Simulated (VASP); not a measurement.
Runs of VASP 6.6.1 on ScGa3. Symmetry: Pm-3m, No. 221, cubic system. The conventional cell has a = 4.095 Å, b = 4.095 Å, c = 4.095 Å, α = 90.00°, β = 90.00°, γ = 90.00°. Ga (site symmetry 4/mmm) is surrounded by 8 Ga at 2.90 Å and 4 Sc at 2.90 Å. Around Sc (site symmetry m-3m) lie 12 Ga at 2.90 Å. 

```tsv
level	gap on the mesh (eV)	pressure (GPa)	relaxed volume (Å³/atom)
PBEsol+rVV10	none	0.0	(a)
revPBE+D4	none	0.0	16.38
RPBE+D3(BJ)	none	0.0	(b)
RPBE+D3	none	0.0	17.18
PBEsol+D4	none	0.0	16.05
```

Alike in all rows: task relaxation of cell and atoms; potentials or basis VASP PAW PBE potentials, release 64 (Ga_d, Sc_sv); no spin polarisation; cell relaxed; k mesh 7 × 7 × 7; cutoff (eV) 600; smearing fermi-dirac 0.05 eV.

Estimate the missing entries.

(a) 16.45; (b) 13.81.

Caveats: the PAW data sets were made with another functional, which shifts forces and pressure a little; pairwise dispersion overbinds metals, which lowers pressure and volume; the volume moved by over 15 % at a fixed basis, so the end points are rough (some runs); the volume moved by -20 % from the deposited cell, more than functionals usually miss (some runs).

A k mesh can miss the band edges, and the runs leave out spin-orbit coupling on Ga.

A gap of «none» marks a metal or a gap under the smearing width.

Run times: 5 timed runs behind this (inputs of 4 atoms) took 47 s to 2.5 min of wall time each (median 77 s), on one MPI rank of AMD EPYC 9R45 (Zen 5). Of these: RPBE+D3 cell relaxation, 47 s; revPBE+D4 cell relaxation, 71 s; PBEsol+D4 cell relaxation, 77 s; RPBE+D3(BJ) cell relaxation, 2.5 min. Launch command: `mpirun -np 1 vasp_std > vasp.out`. This isn't a like-for-like benchmark. The hosts were shared, so the times are rough.
